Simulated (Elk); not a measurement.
Eigenvalues along a path: a virtual crystal with nuclear charges 70.80, 1.00, 1.00

```
cell (Å)
  0.0000 2.5165 2.5165
  2.5165 0.0000 2.5165
  2.5165 2.5165 0.0000
atom  nuclear charge  fractional position
  1  70.80  0.0000 0.0000 0.0000
  2  1.00  0.2500 0.2500 0.2500
  3  1.00  0.7500 0.7500 0.7500
```

The cell is entry 9009021 of the Crystallography Open Database, unrelaxed.

Computed with Elk 11.2.3 (with local patches); functional PBEsol, scalar-relativistic. Settings: a Γ-centred 11×11×11 k mesh, Fermi–Dirac smearing of 0.054 eV, R·Kmax = 7.5, lmax = 8, sphere radii Z=70.80 2.60, H 1.30 bohr, no spin polarisation. Methods: all-electron APW+lo with Dirac cores.

This run: nuclear charge of Lu moved to 70.8.

Fractional nuclear charges stand for the mean of neighbouring elements (virtual-crystal approximation).

Spin–orbit coupling is left out of the bands (the Dirac cores keep it), which matters for the heavy atoms. Elk's basis wasn't converged run by run.

Path points, in fractions of the reciprocal vectors: Γ (0.000, 0.000, 0.000), X (0.500, 0.000, 0.500), U (0.625, 0.250, 0.625), K (0.375, 0.375, 0.750), L (0.500, 0.500, 0.500), W (0.500, 0.250, 0.750). The distance column jumps between branches of the path. Levels in eV from the Fermi level; bands 5 to 18, counted from the lowest band of the run. The gap is zero.

```
# k(1/Å) point b5 b6 b7 b8 b9 b10 b11 b12 b13 b14 b15 b16 b17 b18
0.000 Γ -9.01 -3.87 -3.40 -3.40 -3.40 -3.31 -3.31 -3.31 -0.01 1.80 1.80 1.80 4.73 4.73
0.178 - -8.85 -3.89 -3.40 -3.40 -3.40 -3.32 -3.32 -3.32 -0.72 1.90 1.90 2.71 4.38 4.80
0.357 - -8.37 -3.95 -3.40 -3.39 -3.39 -3.33 -3.33 -3.33 -1.72 2.20 2.20 3.43 4.32 5.01
0.535 - -7.63 -4.10 -3.40 -3.38 -3.38 -3.35 -3.35 -3.35 -2.52 2.15 2.70 2.70 5.34 6.12
0.713 - -6.68 -4.36 -3.39 -3.37 -3.37 -3.37 -3.36 -3.36 -3.00 0.85 3.40 3.40 5.73 7.98
0.892 - -5.63 -4.68 -3.38 -3.38 -3.38 -3.36 -3.36 -3.36 -3.23 -0.35 4.31 4.31 6.13 8.95
1.070 - -4.91 -4.67 -3.39 -3.39 -3.39 -3.35 -3.35 -3.33 -3.24 -1.41 5.42 5.42 6.43 8.03
1.248 X -5.00 -4.25 -3.40 -3.39 -3.39 -3.35 -3.35 -3.35 -3.00 -2.04 6.54 6.63 6.63 6.84
1.396 - -4.97 -4.27 -3.40 -3.40 -3.39 -3.35 -3.35 -3.34 -3.02 -1.92 5.67 5.98 6.52 6.77
1.543 - -4.92 -4.32 -3.41 -3.39 -3.38 -3.35 -3.34 -3.34 -3.07 -1.59 4.80 5.00 6.21 7.18
1.690 U -4.94 -4.38 -3.42 -3.39 -3.38 -3.35 -3.34 -3.33 -3.12 -1.10 4.10 4.39 5.74 7.80
2.454 K -4.94 -4.38 -3.42 -3.39 -3.38 -3.35 -3.34 -3.33 -3.12 -1.10 4.10 4.39 5.74 7.80
2.620 - -5.14 -4.44 -3.42 -3.39 -3.37 -3.34 -3.34 -3.33 -3.16 -0.48 3.52 4.45 5.08 8.63
2.785 - -5.62 -4.43 -3.42 -3.38 -3.36 -3.36 -3.34 -3.33 -3.14 0.14 3.19 4.37 5.37 7.81
2.951 - -6.32 -4.33 -3.42 -3.37 -3.37 -3.36 -3.35 -3.33 -3.03 0.80 3.11 3.67 6.61 7.05
3.116 - -7.10 -4.18 -3.41 -3.37 -3.37 -3.37 -3.36 -3.32 -2.77 1.46 3.04 3.26 5.63 7.16
3.282 - -7.85 -4.03 -3.41 -3.38 -3.38 -3.36 -3.34 -3.32 -2.29 1.93 2.52 3.62 4.93 5.60
3.447 - -8.47 -3.94 -3.41 -3.39 -3.39 -3.34 -3.33 -3.32 -1.56 2.02 2.13 4.04 4.09 4.69
3.613 - -8.87 -3.88 -3.40 -3.40 -3.40 -3.32 -3.32 -3.31 -0.64 1.88 1.88 2.61 4.54 4.70
3.778 Γ -9.01 -3.87 -3.40 -3.40 -3.40 -3.31 -3.31 -3.31 -0.01 1.80 1.80 1.80 4.73 4.73
3.959 - -8.84 -3.89 -3.40 -3.40 -3.40 -3.32 -3.32 -3.31 -0.72 1.89 1.89 2.72 4.61 4.61
4.139 - -8.38 -3.95 -3.41 -3.39 -3.39 -3.34 -3.34 -3.31 -1.69 2.10 2.10 4.22 4.41 4.41
4.319 - -7.71 -4.05 -3.41 -3.38 -3.38 -3.35 -3.35 -3.31 -2.41 2.20 2.20 4.53 4.53 5.33
4.499 - -7.00 -4.17 -3.40 -3.39 -3.39 -3.35 -3.35 -3.31 -2.83 2.09 2.09 5.12 5.12 5.44
4.679 - -6.49 -4.22 -3.40 -3.40 -3.39 -3.34 -3.34 -3.31 -3.00 1.93 1.93 5.24 5.91 5.91
4.860 L -6.32 -4.20 -3.41 -3.41 -3.38 -3.33 -3.33 -3.31 -3.03 1.86 1.86 5.15 6.32 6.32
5.007 - -6.22 -4.22 -3.41 -3.41 -3.38 -3.34 -3.33 -3.32 -3.06 1.50 1.97 5.69 6.20 6.37
5.154 - -5.93 -4.29 -3.41 -3.40 -3.37 -3.34 -3.33 -3.32 -3.11 0.80 2.28 5.58 6.40 6.63
5.301 - -5.52 -4.38 -3.41 -3.40 -3.37 -3.35 -3.34 -3.31 -3.17 0.15 2.64 4.91 6.58 6.70
5.448 - -5.07 -4.48 -3.42 -3.40 -3.37 -3.36 -3.34 -3.28 -3.21 -0.36 2.62 4.92 6.76 6.79
5.595 - -4.72 -4.56 -3.42 -3.39 -3.38 -3.36 -3.35 -3.25 -3.23 -0.67 2.26 5.72 6.87 6.91
5.742 W -4.58 -4.58 -3.41 -3.39 -3.39 -3.36 -3.35 -3.23 -3.23 -0.77 2.08 6.65 6.96 6.96
5.898 - -4.74 -4.44 -3.41 -3.39 -3.39 -3.36 -3.35 -3.29 -3.16 -1.05 2.59 6.64 6.87 6.99
6.054 - -4.87 -4.34 -3.40 -3.39 -3.39 -3.35 -3.35 -3.32 -3.08 -1.54 3.77 6.64 6.76 6.94
6.210 - -4.96 -4.27 -3.40 -3.39 -3.39 -3.35 -3.35 -3.34 -3.02 -1.90 5.25 6.63 6.67 6.87
6.366 X -5.00 -4.25 -3.40 -3.39 -3.39 -3.35 -3.35 -3.35 -3.00 -2.04 6.54 6.63 6.63 6.84
```

Run time: the Elk run behind this (3 atoms in its input) took 60 s of wall time on one thread of Arm Neoverse V2. Launch command: `OMP_NUM_THREADS=1 elk`. The host was shared with other jobs.
